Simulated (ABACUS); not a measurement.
Runs of ABACUS 3.10.1 on Cu3N. Symmetry: Pm-3m, No. 221, cubic system. Conventional cell: a = 3.807 Å, b = 3.807 Å, c = 3.807 Å, α = 90.00°, β = 90.00°, γ = 90.00°. Around Cu (site symmetry 4/mmm) lie 2 N at 1.90 Å. N (site symmetry m-3m) is surrounded by 6 Cu at 1.90 Å. 

| task | level | potentials or basis | k mesh | cutoff (eV) | SCF threshold on the density | eigensolver | V0 of scaled cells (Å³/atom) | B0 (GPa) |
| --- | --- | --- | --- | --- | --- | --- | --- | --- |
| equation of state | PBE | PseudoDojo NC SR 0.4.1 PBE standard, plane waves | 5 × 5 × 5 | 1252 | 1e-08 | dav | 14.01 | (a) |
| equation of state | PBEsol | PseudoDojo NC SR 0.4.1 PBEsol standard, plane waves | 7 × 7 × 7 | 1252 | 1e-08 | dav | 13.35 | (b) |
| equation of state | PBE | PseudoDojo NC SR 0.4.1 PBE standard, DZP LCAO (the cutoffs set its grid) | 5 × 5 × 5 | 1361 | 1e-07 | genelpa | 14.12 | 118 |
| equation of state | PBE | PseudoDojo NC SR 0.4.1 PBE standard, TZDP LCAO (the cutoffs set its grid) | 5 × 5 × 5 | 1361 | 1e-07 | genelpa | 14.07 | 118 |

Alike in all rows: no spin polarisation; cell as given; smearing fermi-dirac 0.05 eV.

Problem. Estimate the missing entries.

Solution. (a) 117; (b) 135.

Caveats: the run has no spin polarisation; the atomic orbitals were generated for these runs and aren't a published set (some runs); the basis of atomic orbitals isn't converged, which shifts pressures, moduli and gaps (some runs).

Wall time of the runs with 4 atoms in the input: PBE equation of state (3 runs), 2 to 3.4 min each on 4 MPI ranks of AMD EPYC 7571; PBEsol equation of state, 4.1 min on 4 MPI ranks of Intel Xeon Platinum 8259CL (Skylake/Cascade Lake). Launch command: `OMP_NUM_THREADS=1 mpirun -np 4 abacus > log`. The times give a sense of scale, and aren't a controlled comparison. The hosts were shared with other jobs.
